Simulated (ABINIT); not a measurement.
Te2Pd (Merenskyite):

```
Te Pd
1.0
     4.03650    0.00000    0.00000
    -2.01825    3.49571    0.00000
     0.00000    0.00000    5.12620
Te Pd
2 1
Direct
  0.66667 0.33333 0.75000
  0.33333 0.66667 0.25000
  0.00000 0.00000 0.00000
```

* Program: ABINIT 10.8.3 (patched build)
* Task: relaxation of cell and atoms
* Functional: PBE
* Potentials or basis: JTH PAW PBE v2.0
* Cutoff: 599 eV
* k mesh: 6 × 6 × 4
* Occupations: fermi-dirac, width 0.05 eV
* Spin: no spin polarisation

At the start: pressure 7.7 GPa; volume 24.11 Å³/atom.

Q: How do energy, volume and symmetry change on relaxing?

A: Over 9 steps the energy falls by 52.7 meV/atom and the volume is 25.54 Å³/atom (+5.9 %); space group P-3m1 (No. 164, to 0.05 Å).

Step by step:
```csv
step,energy change (eV),largest force (eV/Å),pressure (GPa),volume (Å³)
1,0.0000,1.0870,7.72,72.33
2,-0.0871,0.7362,4.67,74.06
3,-0.1518,0.2173,0.35,77.03
4,-0.1537,0.1389,-0.21,77.44
5,-0.1545,0.1027,-0.38,77.52
6,-0.1562,0.0334,-0.55,77.45
7,-0.1576,0.0112,-0.44,77.12
8,-0.1582,0.0140,-0.17,76.75
9,-0.1582,0.0012,-0.03,76.62
```

Final structure:
```
CELL_PARAMETERS angstrom
4.10980 0.00000 0.00000
-2.05490 3.55919 0.00000
0.00000 0.00000 5.23799
ATOMIC_POSITIONS crystal
Te 0.66667 0.33333 0.73773
Te 0.33333 0.66667 0.26227
Pd 0.00000 0.00000 0.00000
```

Time and hardware: the PBE cell relaxation behind this (3 atoms in its input) took 11 min on one thread of Arm Neoverse V1. Launch command: `abinit run.abi > log 2>&1`. The host was shared, so the time is rough.
